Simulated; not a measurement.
CsI under changes of volume

One of the cells (47.619 Å³/atom); the others are scaled copies at fixed shape and fractional positions:

```
CELL_PARAMETERS angstrom
4.56670 0.00000 0.00000
0.00000 4.56670 0.00000
0.00000 0.00000 4.56670
ATOMIC_POSITIONS crystal
Cs 0.01129 0.01087 0.00392
I 0.51235 0.49846 0.50004
```

* Program: an electronic-structure code
* Functional: LDA
* Potentials or basis: all-electron LAPW, scalar-relativistic
* Cutoff: 93 eV (chosen from the basis error)
* Basis error allowed: 0.001 eV/atom
* k mesh: 6 × 6 × 6
* Occupations: gaussian, width 0.1 eV
* Spin: no spin polarisation

| volume (Å³/atom) | energy over the lowest point (meV/atom) | pressure (GPa) | gap on the mesh (eV) | largest force (eV/Å) |
| --- | --- | --- | --- | --- |
| 44.762 | 0.00 | -0.7 | 3.75 | 0.049 |
| 45.714 | 5.03 | -1.0 | 3.67 | 0.043 |
| 46.666 | ? | ? | ? | ? |
| 47.619 | 19.22 | -1.4 | 3.53 | 0.033 |
| 48.571 | 28.01 | -1.6 | 3.47 | 0.028 |
| 49.523 | 37.74 | -1.7 | 3.41 | 0.024 |
| 50.476 | 48.27 | -1.8 | 3.35 | 0.020 |

Q: What does the run at 46.666 Å³/atom give?

A: Energy over the lowest point 11.49 meV/atom; pressure -1.2 GPa; gap on the mesh 3.60 eV; largest force 0.038 eV/Å.

Worked out: A Birch-Murnaghan fit of order 3 (a polynomial in V^(-2/3)) to the other rows has no minimum within the range. It gives 11.50 meV/atom at 46.666 Å³/atom, against the run's 11.49, and -dE/dV = -1.2 GPa, against -1.2. A straight line through the other rows of the gap, of slope -3.31 eV per unit of ln V, gives 3.60 eV, against the run's 3.60.

Energies are extrapolated to zero smearing.

Caveats: spin-orbit coupling is left out, which moves the levels of the heavy elements.

A mesh can miss the band edges.

The runs don't all hold the same shells in valence.

Timing: 6 timed runs behind this (LDA single point; inputs of 2 atoms) needed 25 to 28 s of wall time each (median 26 s), on one thread of Arm Neoverse V2. Launch command: `dft run input.yaml --threads 1 --pin off --max-ram 3072MiB --backend cpu --events-out ev --progress --plain --runs-dir out`. The hosts were shared, so the times are rough. The program was a development build.
